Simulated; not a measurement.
Equation of state of Pt3Sn under PBEsol

The structure is cubic, space group Pm-3m (No. 221). Conventional cell: a = 4.000 Å, b = 4.000 Å, c = 4.000 Å, α = 90.00°, β = 90.00°, γ = 90.00°. Around Pt (site symmetry 4/mmm) lie 8 Pt at 2.83 Å and 4 Sn at 2.83 Å. Sn (site symmetry m-3m) has 12 Pt at 2.83 Å as nearest neighbours.

The cell was scaled at fixed shape and fractions and run with an electronic-structure code, all-electron LAPW, scalar-relativistic; PBEsol, k mesh 7 × 7 × 7 on the cell of 4 atoms, fermi-dirac occupations of 0.05 eV, no spin polarisation, no spin-orbit coupling. Energies are those that the program minimises, any entropy of the smearing included. For a metal such a mesh isn't converged to the digits shown.

```tsv
V (Å³/atom)	energy over the lowest row (meV/atom)
15.0400	54.27
15.3600	24.56
15.6800	6.95
16.0000	0.00
16.3200	2.46
16.6400	?
16.9600	31.24
```

Q: Fit the third-order Birch-Murnaghan form, give V0, B0 and B′, and predict the energy left open.

A: With y = (V0/V)^(2/3), E = E0 + (9 V0 B0/16) [(y - 1)³ B′ + (y - 1)² (6 - 4y)]. Least squares through the rows shown give V0 = 16.0708 Å³/atom, E0 = -0.22 meV, B0 = 229.6 GPa (1 eV/Å³ = 160.218 GPa) and B′ = 5.34, with a largest miss of 0.01 meV. At V = 16.6400 the form with these constants gives 13.20 meV; the run gave 13.20 meV an atom.

Cost: the PBEsol equation of state behind this (4 atoms in its input) took 3 min on 2 threads of Arm Neoverse V1. The host was shared, and the program was a development build.
